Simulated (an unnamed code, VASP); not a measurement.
This is a calculation of HRh for VASP 6.6.1.

File INCAR:

```
SYSTEM = HRh
ALGO     = Normal         ! electronic algorithm
EDIFF    = 1E-7           ! SCF threshold, eV
ENCUT    = 520            ! plane-wave cutoff, eV
GGA      = PE             ! functional
ISIF     = 2              ! what is computed and relaxed
ISMEAR   = -1             ! smearing method
LASPH    = .TRUE.         ! aspherical terms in the spheres
LCHARG   = .FALSE.        ! write CHGCAR
LREAL    = .FALSE.        ! projectors in reciprocal space
LWAVE    = .FALSE.        ! write WAVECAR
NBANDS   = 15             ! bands
NELM     = 80             ! most SCF steps
PREC     = Accurate       ! precision mode
SIGMA    = 0.05           ! smearing width, eV
```

KPOINTS

```
k-points
0
G
  11 11 11
  0 0 0
```

Contents of POSCAR:

```
HRh
1.0
    0.0000000000      2.0124788818      2.0124788818
    2.0124788818      0.0000000000      2.0124788818
    2.0124788818      2.0124788818      0.0000000000
Rh H
1 1
Direct
    0.0000000000      0.0000000000      0.0000000000
    0.5000000000      0.5000000000      0.5000000000
```

Potentials or basis: VASP PAW PBE potentials, release 64 (Rh_pv, H).

Run with:

```console
$ cat potpaw_PBE.64/Rh_pv/POTCAR potpaw_PBE.64/H/POTCAR > POTCAR
$ mpirun -np 1 vasp_std > vasp.out
```

**Question.** Set up the same calculation for the unnamed code. Potentials there: unnamed-code PAW.

**Answer.** As run (the cutoff follows the program's own potentials):

input.yaml

```yaml
crystal:
  lattice:
    - [0.0, 2.0124788818, 2.0124788818]
    - [2.0124788818, 0.0, 2.0124788818]
    - [2.0124788818, 2.0124788818, 0.0]
  atoms:
    - { symbol: Rh, position: [0.0, 0.0, 0.0] }
    - { symbol: H, position: [0.5, 0.5, 0.5] }
hamiltonian:
  xc: pbe
  pseudopotentials: { kind: paw }
kpoints:
  mp_grid: { grid: [11, 11, 11] }
scf:
  occupations: { method: fermi_dirac, width: 0.05 }
output:
  forces: true
  stress: true
  eigenvalues: true
```

Potentials or basis: unnamed-code PAW.

Launch:

```bash
$ dft run input.yaml --threads 2 --pin off --max-ram 5120MiB --backend cpu --events-out ev --progress --plain --runs-dir out
```

Both were run:

|  | VASP | unnamed code | unnamed code less VASP |
| --- | --- | --- | --- |
| gap on the k mesh at the Fermi level (eV) | none | none | - |
| pressure (GPa) | 2.4 | 2.5 | +0.07 |

A gap of «none» marks a metal or a gap that the smearing closes. The two sets of potentials don't hold the same shells in valence.

How long it took:

|  | VASP | unnamed code |
| --- | --- | --- |
| wall time | not given | 0.54 s |
| run on | 1 core | 2 threads |
| processor | AMD EPYC 9R45 (Zen 5) | Arm Neoverse V1 |
| launch command | `mpirun -np 1 vasp_std > vasp.out` | `dft run input.yaml --threads 2 --pin off --max-ram 5120MiB --backend cpu --events-out ev --progress --plain --runs-dir out` |

Each time is that of a single run on a shared host, so it is rough. A run may also have computed things that aren't shown. The unnamed code was a development build.
